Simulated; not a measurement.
# AlGaAs₂: hydrostatic pressure series

Theory: DFT PBE, scalar-relativistic, plane waves, PAW. Settings: 420 eV cutoff, 12×12×12 k-mesh, Gaussian smearing of 0.02 eV, no spin polarisation.

Reference structure (relaxed):

```xyz
4
Lattice="2.0286 1.1712 6.6239 -2.0286 1.1712 6.6239 0.0000 -2.3424 6.6239" Properties=species:S:1:pos:R:3 pbc="T T T"
Al    0.0000    0.0000   19.8665
Ga    0.0000    0.0000    9.9392
As    0.0000    0.0000    2.4768
As    0.0000    0.0000   12.4290
```

Cell and atoms are relaxed at each pressure within the symmetry of the start, at zero temperature, so transitions that lower the symmetry aren't seen. The k-mesh given is that at zero pressure and may differ at others. Gaps are Kohn–Sham gaps over the whole zone.

**Question.** Give the structure at 15 GPa.

**Answer.**
```xyz
4
Lattice="1.9218 1.1095 6.2724 -1.9218 1.1095 6.2724 0.0000 -2.2191 6.2724" Properties=species:S:1:pos:R:3 pbc="T T T"
Al    0.0000    0.0000   18.8120
Ga    0.0000    0.0000    9.4113
As    0.0000    0.0000    2.3469
As    0.0000    0.0000   11.7684
```
It takes space group R3m (No. 160, trigonal). Conventional cell: a = 3.844 Å, b = 3.844 Å, c = 18.817 Å, α = 90.00°, β = 90.00°, γ = 120.00°. Al (site symmetry 3m) is surrounded by 4 As at 2.35 Å. Ga (site symmetry 3m) has 4 As at 2.36 Å as nearest neighbours. As (site symmetry 3m) is surrounded by 1 Al at 2.35 Å and 3 Ga at 2.36 Å. As (site symmetry 3m) has 3 Al at 2.35 Å and 1 Ga at 2.36 Å as nearest neighbours.

Timing: 9 of the runs behind this (inputs of 4 atoms) took 49 s to 3.2 min of wall time each (median 65 s), on 1 to 4 threads of Arm Neoverse V2. Of these: PBE cell relaxation, 58 s on 4 threads. Launch command of the longest: `dft run input.yaml --threads 1 --pin off --max-ram 2560MiB --backend cpu --events-out ev --progress --plain --runs-dir out`. The hosts were shared, so the times are rough. The program was a development build.
